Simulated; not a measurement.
Polymorphs and borrowed structures of SiO2

SiO2 was placed in 7 structures, taken from a database of computed structures, borrowed from other compounds or built from prototypes, and relaxed with PBEsol and then r2SCAN+rVV10, symmetry kept. Energies are static, from a final single point; gaps are the least over its mesh and special points. Computed values for non-magnetic cells; some structures come from databases, others from prototypes and may be hypothetical.

```json
{"start": "MgF2 type (No. 58)", "ends in": "P4_2/mnm", "volume (Å³/atom)": "7.75", "energy, r2SCAN+rVV10 (meV/atom)": "93", "gap, r2SCAN+rVV10 (eV)": "6.56", "shaken (PBEsol)": "returns (6 atoms)"}
{"start": "database cell P3_121 (9 atoms)", "ends in": "P3_121", "volume (Å³/atom)": "12.26", "energy, r2SCAN+rVV10 (meV/atom)": "0", "gap, r2SCAN+rVV10 (eV)": "6.60", "shaken (PBEsol)": "returns (18 atoms)"}
{"start": "PbI2 type (No. 166)", "ends in": "R-3m", "volume (Å³/atom)": "9.30", "energy, r2SCAN+rVV10 (meV/atom)": "305", "gap, r2SCAN+rVV10 (eV)": "7.24", "shaken (PBEsol)": "returns (6 atoms)"}
{"start": "anatase", "ends in": "I4_1/amd", "volume (Å³/atom)": "8.49", "energy, r2SCAN+rVV10 (meV/atom)": "176", "gap, r2SCAN+rVV10 (eV)": "7.24", "shaken (PBEsol)": "returns (12 atoms)"}
{"start": "rutile", "ends in": "P4_2/mnm", "volume (Å³/atom)": "7.75", "energy, r2SCAN+rVV10 (meV/atom)": "93", "gap, r2SCAN+rVV10 (eV)": "6.56", "shaken (PBEsol)": "returns (12 atoms)"}
{"start": "MgH2 type (No. 136)", "ends in": "P4_2/mnm", "volume (Å³/atom)": "7.75", "energy, r2SCAN+rVV10 (meV/atom)": "93", "gap, r2SCAN+rVV10 (eV)": "6.56", "shaken (PBEsol)": "returns (6 atoms)"}
{"start": "database cell P2_1 (12 atoms)", "ends in": "C222_1", "volume (Å³/atom)": "14.26", "energy, r2SCAN+rVV10 (meV/atom)": "22", "gap, r2SCAN+rVV10 (eV)": "6.27", "shaken (PBEsol)": "returns (12 atoms)"}
```
Energies count from the lowest cell; the last column tells what a randomly displaced small cell does when relaxed without symmetry, which tests only the distortions that fit it.

Of the symmetric cells the lowest is the one started from database cell P3_121 (9 atoms), which ends in P3_121 (No. 152), 22 meV an atom below the next (database cell P2_1 (12 atoms)). Other structures, not tried here, could lie lower.

The start from MgH2 type (No. 136), rutile relaxes into the same structure as MgF2 type (No. 58).

The cells in order of energy (the first three):
- database cell P3_121 (9 atoms): P3_121, 12.26 Å³ an atom. Si has 4 O at 1.61–1.62 Å; O has 2 Si at 1.61–1.62 Å.
- database cell P2_1 (12 atoms): C222_1, 14.26 Å³ an atom. Si has 4 O at 1.60–1.62 Å; O has 2 Si at 1.61–1.62 Å; O has 2 Si at 1.61 Å; O has 2 Si at 1.60 Å.
- MgF2 type (No. 58): P4_2/mnm, 7.75 Å³ an atom. Si is surrounded by 6 O at 1.76–1.81 Å; O is surrounded by 3 Si at 1.76–1.81 Å.

The lowest symmetric cell:
```xyz
9
Lattice="4.8681 0.0000 0.0000 -2.4341 4.2159 0.0000 0.0000 0.0000 5.3769" Properties=species:S:1:pos:R:3 pbc="T T T"
Si    1.3048    2.2599    0.0000
Si   -1.1293    1.9560    3.5846
Si    2.2586    0.0000    1.7923
O     0.3505    1.7315    4.1832
O     0.7593    3.6537    0.5986
O    -1.1098    3.0467    2.3909
O     1.3243    1.1693    1.1937
O     3.1934    0.5622    2.9861
O     2.7845    2.4844    4.7784
```

Wall-clock times: r2SCAN+rVV10 single point (7 runs, 3 to 12 atoms), 6.4 to 27 s each on 2 threads, plus one NVIDIA H100 GPU for one of the runs; PBEsol relaxation (14 runs, 3 to 18 atoms), 6.3 s to 2.2 min each on 2 threads, plus one NVIDIA H100 GPU for 5 of the runs; r2SCAN+rVV10 relaxation (7 runs, 3 to 12 atoms), 18 to 45 s each on 2 threads, plus one NVIDIA H100 GPU for one of the runs. They ran on 2 threads of AMD EPYC 7R13 (Zen 3) or Arm Neoverse V2, plus one NVIDIA H100 GPU for 7 of the runs. Each time covers all that its run computed. The hosts were shared, and the program was a development build.
